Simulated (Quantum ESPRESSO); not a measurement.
# ZrC (Fm-3m) in Quantum ESPRESSO: a series of runs, part 3 of 4

Quantum ESPRESSO 7.5. Earlier steps stand in the parts before.

### Step 4. Phonon dispersion, PBE

pw.in reads:

```
&CONTROL
  calculation = 'scf'
  prefix = 'pwscf'
  outdir = './tmp'
  pseudo_dir = './pseudo'
  tprnfor = .true.
  tstress = .true.
  disk_io = 'low'
/
&SYSTEM
  ibrav = 0
  nat = 2
  ntyp = 2
  ecutwfc = 82
  nbnd = 14
  occupations = 'smearing'
  smearing = 'mv'
  degauss = 0.01469973
/
&ELECTRONS
  conv_thr = 4d-10
  electron_maxstep = 120
  mixing_beta = 0.5
/
ATOMIC_SPECIES
Zr    91.2240 Zr.upf
C     12.0110 C.upf
CELL_PARAMETERS bohr
   0.0000000000    4.4692022847    4.4692022847
   4.4692022847    0.0000000000    4.4692022847
   4.4692022847    4.4692022847    0.0000000000
ATOMIC_POSITIONS bohr
Zr     4.4692022847    4.4692022847    4.4692022847
C      0.0000000000    0.0000000000    0.0000000000
K_POINTS automatic
8 8 8 0 0 0
```

relax.in reads:

```
&CONTROL
  calculation = 'vc-relax'
  prefix = 'pwscf'
  outdir = './tmp'
  pseudo_dir = './pseudo'
  tprnfor = .true.
  tstress = .true.
  disk_io = 'low'
  nstep = 40
  forc_conv_thr = 0.0001
  etot_conv_thr = 1d-06
/
&SYSTEM
  ibrav = 0
  nat = 2
  ntyp = 2
  ecutwfc = 82
  nbnd = 14
  occupations = 'smearing'
  smearing = 'mv'
  degauss = 0.01469973
/
&ELECTRONS
  conv_thr = 4d-10
  electron_maxstep = 120
  mixing_beta = 0.5
/
&IONS
  ion_dynamics = 'bfgs'
/
&CELL
  cell_dynamics = 'bfgs'
  press = 0
  press_conv_thr = 0.2
/
ATOMIC_SPECIES
Zr    91.2240 Zr.upf
C     12.0110 C.upf
CELL_PARAMETERS bohr
   0.0000000000    4.4692022847    4.4692022847
   4.4692022847    0.0000000000    4.4692022847
   4.4692022847    4.4692022847    0.0000000000
ATOMIC_POSITIONS bohr
Zr     4.4692022847    4.4692022847    4.4692022847
C      0.0000000000    0.0000000000    0.0000000000
K_POINTS automatic
8 8 8 0 0 0
```

scf2.in reads:

```
&CONTROL
  calculation = 'scf'
  prefix = 'pwscf'
  outdir = './tmp'
  pseudo_dir = './pseudo'
  tprnfor = .true.
  tstress = .true.
  disk_io = 'low'
/
&SYSTEM
  ibrav = 0
  nat = 2
  ntyp = 2
  ecutwfc = 82
  nbnd = 14
  occupations = 'smearing'
  smearing = 'mv'
  degauss = 0.01469973
/
&ELECTRONS
  conv_thr = 1d-13
  electron_maxstep = 120
  mixing_beta = 0.5
  startingpot = 'file'
  startingwfc = 'file'
/
ATOMIC_SPECIES
Zr    91.2240 Zr.upf
C     12.0110 C.upf
CELL_PARAMETERS bohr
   0.0000000000    4.4496765352    4.4496765352
   4.4496765352    0.0000000000    4.4496765352
   4.4496765352    4.4496765352    0.0000000000
ATOMIC_POSITIONS bohr
Zr     4.4496765352    4.4496765352    4.4496765352
C      0.0000000000    0.0000000000    0.0000000000
K_POINTS automatic
8 8 8 0 0 0
```

ph.in reads:

```
phonon_bands of ZrC
&INPUTPH
  prefix = 'pwscf'
  outdir = './tmp'
  tr2_ph = 1d-18
  fildyn = 'dyn'
  niter_ph = 90
  alpha_mix(1) = 0.4
  ldisp = .true.
  nq1 = 2
  nq2 = 2
  nq3 = 2
/
```

q2r.in reads:

```
&INPUT
  fildyn = 'dyn'
  zasr = 'crystal'
  flfrc = 'fc'
/
```

matdyn.in reads:

```
&INPUT
  asr = 'crystal'
  flfrc = 'fc'
  flfrq = 'freq'
  q_in_cryst_coord = .true.
  flvec = ' '
/
80
 0.0000000000  0.0000000000  0.0000000000
 0.0454545455  0.0000000000  0.0454545455
 0.0909090909  0.0000000000  0.0909090909
 0.1363636364  0.0000000000  0.1363636364
 0.1818181818  0.0000000000  0.1818181818
 0.2272727273  0.0000000000  0.2272727273
 0.2727272727  0.0000000000  0.2727272727
 0.3181818182  0.0000000000  0.3181818182
 0.3636363636  0.0000000000  0.3636363636
 0.4090909091  0.0000000000  0.4090909091
 0.4545454545  0.0000000000  0.4545454545
 0.5000000000  0.0000000000  0.5000000000
 0.5000000000  0.0500000000  0.5500000000
 0.5000000000  0.1000000000  0.6000000000
 0.5000000000  0.1500000000  0.6500000000
 0.5000000000  0.2000000000  0.7000000000
 0.5000000000  0.2500000000  0.7500000000
 0.4687500000  0.2812500000  0.7500000000
 0.4375000000  0.3125000000  0.7500000000
 0.4062500000  0.3437500000  0.7500000000
 0.3750000000  0.3750000000  0.7500000000
 0.3461538462  0.3461538462  0.6923076923
 0.3173076923  0.3173076923  0.6346153846
 0.2884615385  0.2884615385  0.5769230769
 0.2596153846  0.2596153846  0.5192307692
 0.2307692308  0.2307692308  0.4615384615
 0.2019230769  0.2019230769  0.4038461538
 0.1730769231  0.1730769231  0.3461538462
 0.1442307692  0.1442307692  0.2884615385
 0.1153846154  0.1153846154  0.2307692308
 0.0865384615  0.0865384615  0.1730769231
 0.0576923077  0.0576923077  0.1153846154
 0.0288461538  0.0288461538  0.0576923077
 0.0000000000  0.0000000000  0.0000000000
 0.0454545455  0.0454545455  0.0454545455
 0.0909090909  0.0909090909  0.0909090909
 0.1363636364  0.1363636364  0.1363636364
 0.1818181818  0.1818181818  0.1818181818
 0.2272727273  0.2272727273  0.2272727273
 0.2727272727  0.2727272727  0.2727272727
 0.3181818182  0.3181818182  0.3181818182
 0.3636363636  0.3636363636  0.3636363636
 0.4090909091  0.4090909091  0.4090909091
 0.4545454545  0.4545454545  0.4545454545
 0.5000000000  0.5000000000  0.5000000000
 0.5178571429  0.4642857143  0.5178571429
 0.5357142857  0.4285714286  0.5357142857
 0.5535714286  0.3928571429  0.5535714286
 0.5714285714  0.3571428571  0.5714285714
 0.5892857143  0.3214285714  0.5892857143
 0.6071428571  0.2857142857  0.6071428571
 0.6250000000  0.2500000000  0.6250000000
 0.5937500000  0.2500000000  0.6562500000
 0.5625000000  0.2500000000  0.6875000000
 0.5312500000  0.2500000000  0.7187500000
 0.5000000000  0.2500000000  0.7500000000
 0.5000000000  0.2750000000  0.7250000000
 0.5000000000  0.3000000000  0.7000000000
 0.5000000000  0.3250000000  0.6750000000
 0.5000000000  0.3500000000  0.6500000000
 0.5000000000  0.3750000000  0.6250000000
 0.5000000000  0.4000000000  0.6000000000
 0.5000000000  0.4250000000  0.5750000000
 0.5000000000  0.4500000000  0.5500000000
 0.5000000000  0.4750000000  0.5250000000
 0.5000000000  0.5000000000  0.5000000000
 0.4861111111  0.4861111111  0.5277777778
 0.4722222222  0.4722222222  0.5555555556
 0.4583333333  0.4583333333  0.5833333333
 0.4444444444  0.4444444444  0.6111111111
 0.4305555556  0.4305555556  0.6388888889
 0.4166666667  0.4166666667  0.6666666667
 0.4027777778  0.4027777778  0.6944444444
 0.3888888889  0.3888888889  0.7222222222
 0.3750000000  0.3750000000  0.7500000000
 0.6250000000  0.2500000000  0.6250000000
 0.5937500000  0.1875000000  0.5937500000
 0.5625000000  0.1250000000  0.5625000000
 0.5312500000  0.0625000000  0.5312500000
 0.5000000000  0.0000000000  0.5000000000
```

matdyn_dos.in reads:

```
&INPUT
  asr = 'crystal'
  flfrc = 'fc'
  dos = .true.
  fldos = 'phdos'
  nk1 = 12
  nk2 = 12
  nk3 = 12
  deltaE = 2
  flvec = ' '
  flfrq = ' '
/
```

matdyn_mesh.in reads:

```
&INPUT
  asr = 'crystal'
  flfrc = 'fc'
  flfrq = 'mesh'
  q_in_cryst_coord = .true.
  flvec = ' '
/
1000
 0.05000000  0.05000000  0.05000000
 0.05000000  0.05000000  0.15000000
 0.05000000  0.05000000  0.25000000
[... 997 further points of the even 10 x 10 x 10 mesh, shifted by half a step ...]
```

Potentials or basis: PseudoDojo 0.4.1 SR PBE standard.

The run is started by

```console
$ OMP_NUM_THREADS=1 pw.x -in pw.in > pw.out
$ OMP_NUM_THREADS=1 pw.x -in relax.in > relax.out
$ OMP_NUM_THREADS=1 pw.x -in scf2.in > scf2.out
$ OMP_NUM_THREADS=1 ph.x -in ph.in > ph.out
$ OMP_NUM_THREADS=1 q2r.x -in q2r.in > q2r.out
$ OMP_NUM_THREADS=1 matdyn.x -in matdyn.in > matdyn.out
$ OMP_NUM_THREADS=1 matdyn.x -in matdyn_dos.in > matdyn_dos.out
$ OMP_NUM_THREADS=1 matdyn.x -in matdyn_mesh.in > matdyn_mesh.out
```

pw.out:

```text
This program is part of the open-source Quantum ESPRESSO suite
     for quantum simulation of materials; please cite
         "P. Giannozzi et al., J. Phys.:Condens. Matter 21 395502 (2009);
         "P. Giannozzi et al., J. Phys.:Condens. Matter 29 465901 (2017);
         "P. Giannozzi et al., J. Chem. Phys. 152 154105 (2020);
     in publications or presentations arising from this work. More details at

     Message from routine setup:
     using ibrav=0 with symmetry is DISCOURAGED, use correct ibrav instead

     G-vector sticks info
     --------------------
     sticks:   dense  smooth     PW     G-vecs:    dense   smooth      PW
     Sum         913     913    271                17933    17933    2975

     Using Slab Decomposition

     bravais-lattice index     =            0
     lattice parameter (alat)  =       6.3204  a.u.
     unit-cell volume          =     178.5336 (a.u.)^3
     number of atoms/cell      =            2
     number of atomic types    =            2
[... 301 lines left out ...]

          k =-0.7071 0.1768-0.0000 (  2236 PWs)   bands (ev):

   -33.4037 -11.8754 -11.5800 -11.5275   4.8985  12.4492  12.5541  13.2084
    15.8343  19.6323  20.1886  20.2977  22.2591  25.9649

          k =-0.7071 0.3536 0.0000 (  2244 PWs)   bands (ev):

   -33.4036 -11.7294 -11.7294 -11.5378   5.2552  12.0672  12.3253  12.3253
    17.8977  17.8977  20.1932  21.5412  21.5464  28.0327

     the Fermi energy is    14.6185 ev

!    total energy              =    -113.41556248 Ry
     estimated scf accuracy    <          5.2E-11 Ry
     smearing contrib. (-TS)   =       0.00008017 Ry
     internal energy E=F+TS    =    -113.41564265 Ry

     The total energy is F=E-TS. E is the sum of the following terms:
     one-electron contribution =      -8.07638298 Ry
     hartree contribution      =      12.75211261 Ry
     xc contribution           =     -24.31711062 Ry
     ewald contribution        =     -93.77426165 Ry

     convergence has been achieved in  10 iterations

     Forces acting on atoms (cartesian axes, Ry/au):

     atom    1 type  1   force =     0.00000000    0.00000000   -0.00000000
     atom    2 type  2   force =    -0.00000000   -0.00000000    0.00000000

     Total force =     0.000000     Total SCF correction =     0.000000

     Computing stress (Cartesian axis) and pressure

          total   stress  (Ry/bohr**3)                   (kbar)     P=      -28.52
  -0.00019388  -0.00000000  -0.00000000          -28.52       -0.00       -0.00
  -0.00000000  -0.00019388  -0.00000000           -0.00      -28.52       -0.00
  -0.00000000  -0.00000000  -0.00019388           -0.00       -0.00      -28.52

=------------------------------------------------------------------------------=
   JOB DONE.
=------------------------------------------------------------------------------=
```

scf2.out:

```text
This program is part of the open-source Quantum ESPRESSO suite
     for quantum simulation of materials; please cite
         "P. Giannozzi et al., J. Phys.:Condens. Matter 21 395502 (2009);
         "P. Giannozzi et al., J. Phys.:Condens. Matter 29 465901 (2017);
         "P. Giannozzi et al., J. Chem. Phys. 152 154105 (2020);
[... 311 lines left out ...]
  -0.00000000  -0.00000050   0.00000000           -0.00       -0.07        0.00
   0.00000000   0.00000000  -0.00000050            0.00        0.00       -0.07

=------------------------------------------------------------------------------=
   JOB DONE.
=------------------------------------------------------------------------------=
```

Run time: 11 min. Hardware: 1 thread of Intel Xeon 6975P-C (Granite Rapids), shared host; peak memory 0.09 GiB.

Results:

| Item | Value |
| --- | --- |
| Free energy | -1543.1003 eV |
| Relaxed volume | 13.06 Å³/atom |
| Relaxed cell | a = 3.330 Å, b = 3.330 Å, c = 3.330 Å, α = 60.00°, β = 60.00°, γ = 60.00° |
| Space group after relaxing (to 0.05 Å) | Fm-3m (No. 225) |
| Pressure after relaxing | 0.0 GPa |
| Band gap on the k mesh | none (metal or under the smearing width) |
| Highest phonon frequency | 655 cm⁻¹ |
| Zero-point energy | 0.068 eV/atom |

Step by step:
```csv
step,energy change (eV),largest force (eV/Å),pressure (GPa),volume (Å³)
1,0.0000,0.0000,-2.85,26.46
2,-0.0031,0.0000,0.33,26.07
3,-0.0031,0.0000,-0.01,26.11
4,-0.0031,0.0000,0.00,26.11
```

Final structure:
```yaml
crystal:
  lattice:
    - [0.00000, 2.35467, 2.35467]
    - [2.35467, 0.00000, 2.35467]
    - [2.35467, 2.35467, 0.00000]
  atoms:
    - { symbol: Zr, position: [0.50000, 0.50000, 0.50000] }
    - { symbol: C, position: [0.00000, 0.00000, 0.00000] }
```

Phonon frequencies in cm⁻¹ (negative: imaginary):
```
              q point              frequencies
(0.000, 0.000, 0.000)        0 0 0 444 444 444
(0.318, 0.000, 0.318)  198 198 233 481 481 526
(0.500, 0.150, 0.650)  221 230 256 483 497 533
(0.346, 0.346, 0.692)  193 251 264 478 542 551
(0.144, 0.144, 0.288)  116 164 212 463 490 530
(0.091, 0.091, 0.091)     59 59 99 449 449 462
(0.409, 0.409, 0.409)  174 174 311 507 507 640
(0.589, 0.321, 0.589)  192 231 283 484 526 579
(0.500, 0.275, 0.725)  219 245 251 492 526 532
(0.500, 0.450, 0.550)  181 186 318 508 514 646
(0.431, 0.431, 0.639)  187 215 297 493 521 606
(0.562, 0.125, 0.562)  211 227 258 464 482 530
```

Phonon frequencies at the corners of the path (cm⁻¹, interpolated; i marks imaginary ones):
```
point              frequencies
    Γ        0 0 0 444 444 444
    X  215 215 259 460 460 525
    W  224 246 246 495 526 526
    K  200 253 255 474 529 539
    L  179 179 323 512 512 655
    U  200 253 255 474 529 539
```

Phonon states per cell in windows of 50 cm⁻¹ (negative: imaginary):
```tsv
from (cm⁻¹)	total	Zr	C
0	0.00	0.00	0.00
50	0.04	0.03	0.00
100	0.18	0.17	0.01
150	0.96	0.94	0.01
200	1.00	1.00	0.01
250	0.74	0.73	0.00
300	0.09	0.09	0.00
350	0.00	0.00	0.00
400	0.00	0.00	0.00
450	1.28	0.02	1.26
500	1.02	0.01	1.02
550	0.51	0.00	0.51
600	0.17	0.00	0.17
650	0.00	0.00	0.00
```

Harmonic thermodynamics per atom at this volume (zero-point energy 68.2 meV, Debye temperature from the second moment 742 K):
```tsv
T (K)	free energy (meV)	entropy (k_B)	heat capacity Cv (k_B)
50	68.2	0.05	0.17
100	67.4	0.35	0.78
200	60.7	1.22	1.76
298.15	46.9	2.03	2.28
500	-0.3	3.33	2.70
800	-104.5	4.64	2.88
```

Caveat: the mesh is thin for the phonons of a metal; the q mesh is small, so phonon branches between its points and thermal values are rough.

(Part 3 of 4 ends here.)
